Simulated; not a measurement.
**TiTeSe: straining the crystal, biaxial strain in the a-b plane**

One table from this session's results is given with a row withheld; the runs are named, their logs left out.

Program: an electronic-structure code. Level of theory: DFT PBE, scalar-relativistic, plane waves, PAW. These are calculated values, not measurements.

2 further runs of the same task are left out: 2 set aside as unsound or not needed.

**Starting point**

The structure is trigonal, space group P3m1 (No. 156). Conventional cell: a = 3.651 Å, b = 3.651 Å, c = 6.941 Å, α = 90.00°, β = 90.00°, γ = 120.00°. Ti (site symmetry 3m) has 3 Se at 2.54 Å and 3 Te at 2.81 Å as nearest neighbours. Te (site symmetry 3m) is surrounded by 3 Ti at 2.81 Å. Se (site symmetry 3m) has 3 Ti at 2.54 Å as nearest neighbours.

As a file:

```cif
data_structure
_symmetry_space_group_name_H-M 'P3m1'
_symmetry_Int_Tables_number 156
_cell_length_a 3.6508
_cell_length_b 3.6508
_cell_length_c 6.9414
_cell_angle_alpha 90.000
_cell_angle_beta 90.000
_cell_angle_gamma 120.000
_cell_volume 80.12
loop_
_atom_site_label
_atom_site_type_symbol
_atom_site_symmetry_multiplicity
_atom_site_Wyckoff_symbol
_atom_site_fract_x
_atom_site_fract_y
_atom_site_fract_z
_atom_site_occupancy
Ti1 Ti 1 a 0.00000 0.00000 0.97928 1
Te1 Te 1 c 0.66667 0.33333 0.24612 1
Se1 Se 1 b 0.33333 0.66667 0.77460 1
```

It goes back to an entry of the Materials Project, which need not be the stable form.

It is the result of an earlier relaxation at this level (volume 26.71 Å³/atom; gap on the mesh: none (metal)).

The unstrained cell was computed beforehand with the same settings: E(σ→0) = -14951.4846 eV for 3 atoms, gap none (metal).

The first run:

Contents of input.yaml:

```yaml
crystal:
  lattice:
    - [3.5778041043, 0.0, 0.0]
    - [-1.7889020522, 3.0984692441, 0.0]
    - [0.0, 0.0, 7.0246597478]
  atoms:
    - { symbol: Ti, position: [0.0, 0.0, 0.9792770096] }
    - { symbol: Te, position: [0.6666666667, 0.3333333333, 0.2461211449] }
    - { symbol: Se, position: [0.3333333333, 0.6666666667, 0.7746028555] }
basis:
  ecutwfc: 420
kpoints:
  mp_grid: { grid: [15, 15, 6] }
hamiltonian:
  xc: pbe
scf:
  occupations: { method: gaussian, width: 0.1 }
output:
  forces: true
  stress: true
  eigenvalues: true
relax:
  adjacent_minimum: "off"
  f_tol: 0.008
  max_steps: 40
  cell: { stress_tol: 0.05, fix: [a, b, gamma] }
```

Among the steps run: The cell strained by -2.0 %; Strain +2.0 %; Strain -4.0 %; The cell strained by +4.0 %; Strain -6.0 %; At +6.0 %.

One table of the session follows, with a row left open; its other results are not shown here.

Lengths are those of the vectors of the cell that was run; stresses in GPa:

```
strain (%)  ΔE (meV/atom)  a (Å)  b (Å)  c (Å)
      -6.0           61.7  3.432  3.432  7.256
      -4.0              ?      ?      ?      ?
      -2.0            6.3  3.578  3.578  7.043
      +0.0            0.0  3.651  3.651  6.941
      +2.0            5.8  3.724  3.724  6.859
      +4.0           22.0  3.797  3.797  6.774
      +6.0           47.7  3.870  3.870  6.689
```

Estimate the missing values for strain (%) = -4.0.

Worked estimate for «ΔE (meV/atom)». A straight line through the neighbours (-6.0, 61.7) and (-2.0, 6.3) gives 61.7 + (6.3 − 61.7) × (-4.0 + 6.0) / (-2.0 + 6.0) = 34.0; a parabola fitted to 3 rows on both sides gives 26.9.

As computed: ΔE (meV/atom): 26.2; a (Å): 3.505; b (Å): 3.505; c (Å): 7.135. In «ΔE (meV/atom)» the line misses by +7.8 and the parabola by +0.7.

ΔE is over the unstrained cell. Stress in GPa, positive in compression, on the Cartesian axes of the input. 

Limits of these values: Layers here are held mostly by dispersion, which this level lacks, so their spacing and the stiffness across them are unreliable there.

Wall times with 3 atoms in the input: PBE single point, 26 s; PBE cell relaxation (7 runs), 77 s to 5.2 min each. They ran on one thread (processor not recorded). Each time covers all that its run computed. The program was a development build.
